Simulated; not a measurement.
**GdCo2B2 under changes of volume**

One of the cells (12.179 Å³/atom); the others are scaled copies at fixed shape and fractional positions:

```
CELL_PARAMETERS angstrom
-1.78650 1.78650 4.77000
1.78650 -1.78650 4.77000
1.78650 1.78650 -4.77000
ATOMIC_POSITIONS crystal
Gd 0.00000 0.00000 0.00000
Co 0.25000 0.75000 0.50000
Co 0.75000 0.25000 0.50000
B 0.62500 0.62500 0.00000
B 0.37500 0.37500 0.00000
```

| Item | Value |
| --- | --- |
| Program | unnamed code |
| Functional | PBE |
| Potentials or basis | built-in PAW |
| Cutoff | 420 eV (not typed: the program's choice for these potentials) |
| k mesh | 10 × 10 × 10 |
| Occupations | fermi-dirac, width 0.05 eV |
| Spin | collinear spin, ferromagnetic start |
| Starting moments | [7.0, 2.0, 2.0, 0.0, 0.0] μB |

```csv
volume (Å³/atom),energy over the lowest point (meV/atom),pressure (GPa),largest force (eV/Å)
11.448,0.00,0.5,1.358
11.692,2.32,-3.4,1.438
11.935,10.21,-6.9,1.511
12.179,23.11,-10.0,1.577
12.423,40.48,-12.7,1.636
12.666,?,?,?
12.910,86.80,-17.5,1.736
```

**Question.** What does the run at 12.666 Å³/atom give?

**Answer.** Energy over the lowest point 61.84 meV/atom; pressure -15.2 GPa; largest force 1.688 eV/Å.

Worked out: A Birch-Murnaghan fit of order 3 (a polynomial in V^(-2/3)) to the other rows has its minimum at 11.47 Å³/atom with B0 = V·E''(V) = 190 GPa and B' = 4.2 at fixed shape and positions, which overstates the stiffness. It gives 61.80 meV/atom at 12.666 Å³/atom, against the run's 61.84, and -dE/dV = -15.3 GPa, against -15.2.

Energies are extrapolated to zero smearing.

Caveats: the cell's inner coordinates are idealised or old, which leaves forces on the atoms; without U or exact exchange the f levels are misplaced, which can shift volumes.

Time and hardware: 7 timed runs behind this (PBE single point; inputs of 5 atoms) took 18 to 28 s of wall time each (median 26 s), on 2 threads of AMD EPYC 7B13 (Zen 3). Launch command: `dft run input.yaml --threads 2 --pin off --max-ram 5120MiB --backend cpu --events-out ev --progress --plain --runs-dir out`. The hosts were shared, so the times are rough. The program was a development build.
